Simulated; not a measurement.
This script for a comparison of functionals at one structure of Sn, space group Fd-3m with the program, Python API holds a mistake.

Script `xc.py`:
```python
from dataclasses import dataclass

import dft as az


@dataclass(frozen=True)
class Options:
    cutoff_ev: int = 550
    smearing: str = 'Fermi-Dirac'
    sigma: float = 0.05


opts = Options()

lattice = az.Lattice.of(
    [0.0, 3.233343, 3.233343],
    [3.233343, 0.0, 3.233343],
    [3.233343, 3.233343, 0.0],
)
sites = [
    ('Sn', [0.0, 0.0, 0.0]),
    ('Sn', [0.25, 0.25, 0.25]),
]
structure = az.Crystal(lattice=lattice)
for symbol, position in sites:
    structure = structure.atom(symbol, position)

calc = (
    structure
    .basis(opts.cutoff_ev)
    .kpoints(9)
    .occupations(opts.smearing, width=opts.sigma)
    .stress()
)

rows = []
for value in ['blyp', 'pbe', 'lda', 'rpbe']:
    summary = calc.functional(value).run(threads=1, pin='off').report
    rows.append((value, summary['free_energy_ev'] / len(summary['lattice']['sites']), summary['n_iterations'], sum(summary['stress_gpa'][i][i] for i in range(3)) / 3, summary['n_kpoints']))

print('  functional   F/atom (eV)    iterations       P (GPa)      k-points')
for row in rows:
    print(f'{str(row[0]):>12s}  {row[1]:12.5f}  {row[2]:12d}  {row[3]:12.3f}  {row[4]:12d}')
```

Running `python xc.py` prints:
```text
Traceback (most recent call last):
  File "xc.py", line 30, in <module>
    .basis(opts.cutoff_ev)
     ^^^^^
AttributeError: 'Crystal' object has no attribute 'basis'
```

What is wrong, and how is it mended?

The fault: settings are called on the crystal, without .calculation(). Mended:

`xc.py`
```python
from dataclasses import dataclass

import dft as az


@dataclass(frozen=True)
class Options:
    cutoff_ev: int = 550
    smearing: str = 'Fermi-Dirac'
    sigma: float = 0.05


opts = Options()

lattice = az.Lattice.of(
    [0.0, 3.233343, 3.233343],
    [3.233343, 0.0, 3.233343],
    [3.233343, 3.233343, 0.0],
)
sites = [
    ('Sn', [0.0, 0.0, 0.0]),
    ('Sn', [0.25, 0.25, 0.25]),
]
structure = az.Crystal(lattice=lattice)
for symbol, position in sites:
    structure = structure.atom(symbol, position)

calc = (
    structure.calculation()
    .basis(opts.cutoff_ev)
    .kpoints(9)
    .occupations(opts.smearing, width=opts.sigma)
    .stress()
)

rows = []
for value in ['blyp', 'pbe', 'lda', 'rpbe']:
    summary = calc.functional(value).run(threads=1, pin='off').report
    rows.append((value, summary['free_energy_ev'] / len(summary['lattice']['sites']), summary['n_iterations'], sum(summary['stress_gpa'][i][i] for i in range(3)) / 3, summary['n_kpoints']))

print('  functional   F/atom (eV)    iterations       P (GPa)      k-points')
for row in rows:
    print(f'{str(row[0]):>12s}  {row[1]:12.5f}  {row[2]:12d}  {row[3]:12.3f}  {row[4]:12d}')
```

With that change:

```console
$ python xc.py
  functional   F/atom (eV)    iterations       P (GPa)      k-points
        blyp   -6040.56138             6         6.456            35
         pbe   -6024.17852             6         3.791            35
         lda   -5879.51359             6         0.151            35
        rpbe   -6032.74069             6         5.177            35
```

Notes:
- BLYP can be off by several per cent in the lattices of metals, and by several GPa in the pressure at a fixed cell.
- Pressure is positive in compression.
- Total energies of different functionals can't be compared; pressures, moments and gaps at this one structure can.
- Wall time of the script: 13 s on 1 thread of Intel(R) Xeon(R) Processor @ 2.30GHz, on a shared host, peak memory 0.54 GiB.
